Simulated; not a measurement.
## Li$_{2}$ZrN$_{2}$: a fit and a missing row

Li$_{2}$ZrN$_{2}$, P-3m1, a = 3.279 Å, c = 5.428 Å. The structure is a Materials Project entry; whether it is the stable form wasn't checked. The program: r2SCAN, PAW, 500 eV, Γ-centred 9×9×6 mesh on 5 atoms, Gaussian smearing 0.02 eV; no spin polarisation. Shape and atoms are relaxed at each volume; pressure is positive in compression.

| V (Å³/atom) | P (GPa) |
| --- | --- |
| 9.501 | 10.02 |
| 9.804 | 4.53 |
| 10.107 | 0.00 |
| 10.411 | -3.73 |
| 10.714 | ? |

Q: Take V0 = 10.107 Å³/atom, fit the third-order Birch–Murnaghan form to the other rows, and predict the missing pressure.

A: With the Eulerian strain f = ½[(V0/V)^(2/3) − 1] and y = P/[3f(1 + 2f)^(5/2)], the form is the line y = B0 + 1.5 B0 (B0′ − 4) f. Rows (f, y): 0.02104, 143.2; 0.01025, 140.0; -0.00978, 133.6. Means f = 0.007170, y = 138.93; Σ(Δf)² = 0.0004892, ΣΔfΔy = 0.1529; the slope is their ratio. y = 136.7 + 312.5 f GPa, so B0 = 136.7 GPa and B0′ = 4 + 2 × (312.5)/(3 × 136.7) = 5.52. At V = 10.714, f = -0.01907, y = 130.74 and P = -6.79 GPa. The run gave -6.59 GPa, so the fit is 0.20 GPa too low, 1.2 % of the span of the series, against an rms of 0.004 GPa on the fitted rows. The row lies outside the fitted range. The records show no cause, and too few rows are left to test a further term.

Cost: 5 runs of about 1.7 core-minutes in all, on AMD EPYC 9R14 (Zen 4) (shared hosts).